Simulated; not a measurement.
# InRh under pressure: fit and missing row

InRh, Pm-3m, a = 3.189 Å. The structure is a COD entry; whether it is the stable form wasn't checked. The program: PBEsol, PAW, 420 eV, Γ-centred 14×14×14 mesh on 2 atoms, Gaussian smearing 0.10 eV; no spin polarisation. Cell and atoms are relaxed at each pressure, and no other structure is tried, so the rows at high pressure may lie past a change of phase.

```
V (Å³/atom) P (GPa)
     13.206    59.94
     14.306    29.99
          ?    15.00
     15.561     8.00
     15.958     2.92
     16.218    -0.02
     16.515    -3.05
```

**Question.** Take V0 = 16.218 Å³/atom, count pressures from its P0 = -0.02 GPa, fit the third-order Birch–Murnaghan form to the other rows, and predict the missing volume.

**Answer.** With the Eulerian strain f = ½[(V0/V)^(2/3) − 1] and y = (P − P0)/[3f(1 + 2f)^(5/2)], the form is the line y = B0 + 1.5 B0 (B0′ − 4) f. Rows (f, y): 0.07340, 193.3; 0.04361, 186.1; 0.01398, 178.5; 0.00542, 176.0; -0.00601, 173.2. Means f = 0.02608, y = 181.42; Σ(Δf)² = 0.004149, ΣΔfΔy = 1.055; the slope is their ratio. y = 174.8 + 254.3 f GPa, so B0 = 174.8 GPa and B0′ = 4 + 2 × (254.3)/(3 × 174.8) = 4.97. P = 15.00 GPa is met at f = 0.02453 (y = 181.04), so V = V0 (1 + 2f)^(−3/2) = 15.094 Å³/atom. The run gave 15.095 Å³/atom, so the fit is 0.001 Å³/atom too low, within twice the rms miss on the fitted rows (0.0009 Å³/atom).

Run times: 7 of the runs behind this (inputs of 2 atoms) needed 6.2 to 19 s of wall time each (median 14 s), on one thread of Arm Neoverse V1 or Arm Neoverse V2. For example: PBEsol cell relaxation, 19 s. Launch command: `dft run input.yaml --threads 1 --pin off --max-ram 2560MiB --backend cpu --events-out ev --progress --plain --runs-dir out`. The hosts were shared with other jobs. The program was a development build.
